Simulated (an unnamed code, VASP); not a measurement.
# LuH2: VASP beside the unnamed code

INCAR

```
  PREC = Accurate
  ENCUT = 520
  EDIFF = 1E-6
  ISMEAR = -1
  SIGMA = 0.05
  LREAL = F
  LASPH = T
  NELM = 100
  ALGO = Normal
  ISIF = 2
  LWAVE = F
  LCHARG = T
  GGA = PS
  LELF = T
  LVHAR = T
  NBANDS = 20
```

KPOINTS

```
Automatic mesh
0
Gamma
  9 9 9
```

The input POSCAR:

```
LuH2
1.0
    0.0000000000      2.4996102294      2.4996102294
    2.4996102294      0.0000000000      2.4996102294
    2.4996102294      2.4996102294      0.0000000000
Lu H
1 2
Direct
    0.0000000000      0.0000000000      0.0000000000
    0.7500000000      0.7500000000      0.7500000000
    0.2500000000      0.2500000000      0.2500000000
```

Contents of input.yaml:

```yaml
crystal:
  lattice:
    - [0.0, 2.4996102294, 2.4996102294]
    - [2.4996102294, 0.0, 2.4996102294]
    - [2.4996102294, 2.4996102294, 0.0]
  atoms:
    - { symbol: Lu, position: [0.0, 0.0, 0.0] }
    - { symbol: H, position: [0.75, 0.75, 0.75] }
    - { symbol: H, position: [0.25, 0.25, 0.25] }
kpoints:
  mp_grid: { grid: [9, 9, 9] }
scf:
  occupations: { method: fermi_dirac, width: 0.05 }
hamiltonian:
  xc: pbesol
  pseudopotentials: { kind: all_electron, lapw: { basis_error: 0.001 } }
output:
  forces: true
  stress: true
  eigenvalues: true
```

Change from the starting cell: volume scaled by 0.98.

Alike in both runs: task single point; functional PBEsol; k mesh 9 × 9 × 9; occupations fermi-dirac, width 0.05 eV; no spin polarisation.

```csv
,VASP,unnamed code
version,VASP 6.6.1,unnamed code
potentials or method,"VASP PAW PBE potentials, release 64 (Lu, H)","all-electron LAPW, scalar-relativistic"
plane-wave cutoff (eV),520,see its input
```

|  | VASP | unnamed code | unnamed code less VASP |
| --- | --- | --- | --- |
| gap on the k mesh at the Fermi level (eV) | none | none | - |
| pressure (GPa) | -2.0 | -2.3 | -0.33 |

A gap of «none» marks a metal or a gap that the smearing closes. The unnamed code ran all-electron here, so the differences hold the error of VASP's frozen core and of both bases.

Caveats: the PAW data sets were made with another functional, which shifts forces and pressure a little (VASP). Spin-orbit coupling is left out, which matters for the levels of Lu.

How long it took:

|  | VASP | unnamed code |
| --- | --- | --- |
| wall time | not given | 3.5 s |
| run on | 1 core | 2 threads |
| processor | Intel Xeon Platinum 8488C (Sapphire Rapids) | Arm Neoverse V2 |
| launch command | `mpirun -np 1 vasp_std > vasp.out` | `dft run input.yaml --threads 2 --pin off --max-ram 8192MiB --backend cpu --events-out ev --progress --plain --runs-dir out` |

Each time is that of a single run on a host shared with other jobs, which can slow it. A time includes anything else that the run computed. The unnamed code was a development build. These times show the scale of the cost.
